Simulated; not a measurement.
Input of a run:

Contents of input.yaml:

```yaml
crystal:
  lattice:
    - [4.2339101657, 0.0, 0.0]
    - [-2.1169550828, 3.6666737608, 0.0]
    - [0.0, 0.0, 4.870924]
  atoms:
    - { symbol: Ti, position: [0.336127, 0.66988, 0.234844] }
    - { symbol: Ti, position: [0.664543, 0.33241, 0.747279] }
    - { symbol: P, position: [0.672692, 0.343849, 0.253063] }
    - { symbol: P, position: [0.323752, 0.666261, 0.752411] }
hamiltonian:
  xc: pbe
  pseudopotentials: { kind: paw }
kpoints:
  mp_grid: { grid: [7, 7, 6] }
scf:
  occupations: { method: fermi_dirac, width: 0.05 }
output:
  forces: true
  stress: true
  eigenvalues: true
```

Potentials or basis: built-in PAW.

The run is started by

```sh
$ dft run input.yaml --threads 2 --pin off --max-ram 5120MiB --backend cpu --events-out ev --progress --plain --runs-dir out
```

Estimate the pressure.

0.4 GPa.

Predict the largest force.

1.083 eV/Å.

Predict the band gap on the k mesh.

none (metal or under the smearing width).

Forces in eV/Å, atoms in the order of the input:
```
Ti  -0.086  0.155  1.069
Ti  -0.214  0.077  0.494
P   -0.036 -0.280 -0.543
P    0.336  0.048 -1.020
```

Time and hardware: the PBE single point behind this (4 atoms in its input) needed 9 s (wall time) on 2 threads of Intel Xeon Platinum 8259CL (Skylake/Cascade Lake), with a peak memory of 0.52 GiB. The host was shared, and the program was a development build.
